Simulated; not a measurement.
## CuO: band structure with LDA

The system is CuO.

```
Cu O
1.0
    -2.34185    1.71130    0.00000
     0.85003    0.00000   -5.05787
    -2.34185   -5.13390    0.00000
Cu O
4 4
Cartesian
  -1.1500 -0.8247 -0.0030
  -3.4919 -2.5360 -0.0030
  -3.0669 -0.8247 -2.5320
  -3.0669 -4.2473 -2.5320
  -1.6834 -0.2483 -3.7964
  -1.6834 -3.6709 -3.7964
  -2.1084 0.3103 -1.2675
  -2.2756 -3.3602 -1.2432
```

- Program: an electronic-structure code
- Task: band structure
- Functional: LDA
- Potentials or basis: built-in PAW
- Cutoff: 420 eV (not typed: the program's choice for these potentials)
- k mesh: 9 × 5 × 5
- Occupations: fermi-dirac, width 0.05 eV
- Spin: no spin polarisation
- Path: [["X", "G", "Y"], ["L", "G", "Z"], ["N", "G", "M"], ["R", "G"]]
- Points for each segment of the path: 10

```
Pressure               : -6.5 GPa
Largest force          : 2.318 eV/Å
Band gap on the k mesh : none (metal or under the smearing width)
```

Forces on the atoms (eV/Å):
```
Cu  -0.016  0.059 -0.026
Cu  -0.236 -0.590  0.295
Cu  -0.296 -0.202  0.281
Cu  -0.991 -1.245 -1.322
O    0.160  0.556 -0.161
O    0.199  0.695  0.241
O   -0.376 -0.852  0.014
O    1.557  1.578  0.677
```

Stress tensor (GPa, compression positive):
```
-8.37  1.32  2.29
 1.32 -3.17  1.81
 2.29  1.81 -7.92
```

Levels at the corners of the path, in eV from the Fermi level:
```csv
point,band 47,band 48,band 49,band 50,band 51,band 52
X,-1.59,-1.51,-0.14,0.06,0.51,0.73
Γ,-1.48,-1.40,0.10,0.21,0.32,0.96
Y,-1.50,-1.39,-0.12,0.21,0.29,0.77
L,-1.49,-1.35,-0.94,-0.82,0.45,0.58
Γ,-1.48,-1.40,0.10,0.21,0.32,0.96
Z,-1.54,-1.29,-0.45,-0.25,-0.10,0.09
N,-1.34,-1.25,-0.48,-0.40,-0.05,0.67
Γ,-1.48,-1.40,0.10,0.21,0.32,0.96
M,-1.28,-1.11,-0.95,-0.80,0.52,0.93
R,-1.38,-1.18,-0.71,-0.09,0.34,1.15
Γ,-1.48,-1.40,0.10,0.21,0.32,0.96
```

It took 32 s on 4 threads of Arm Neoverse V2, on a shared host, peak memory 0.81 GiB.

Caveat: the pressure holds a Pulay correction of +0.9 GPa for the finite cutoff; the run has no spin polarisation; semilocal functionals often make such compounds metallic where correlation or magnetic order opens a gap, which also shifts bond lengths; the PAW data sets come from PBE, with cores solved anew for the run's functional, which leaves a small shift of forces and pressure; forces of over 1 eV/Å show positions far from the minimum, so gaps and moduli don't describe the material at rest. With open d or f shells a metallic result of LDA can be an artefact of self-interaction; +U or a hybrid may open a gap.
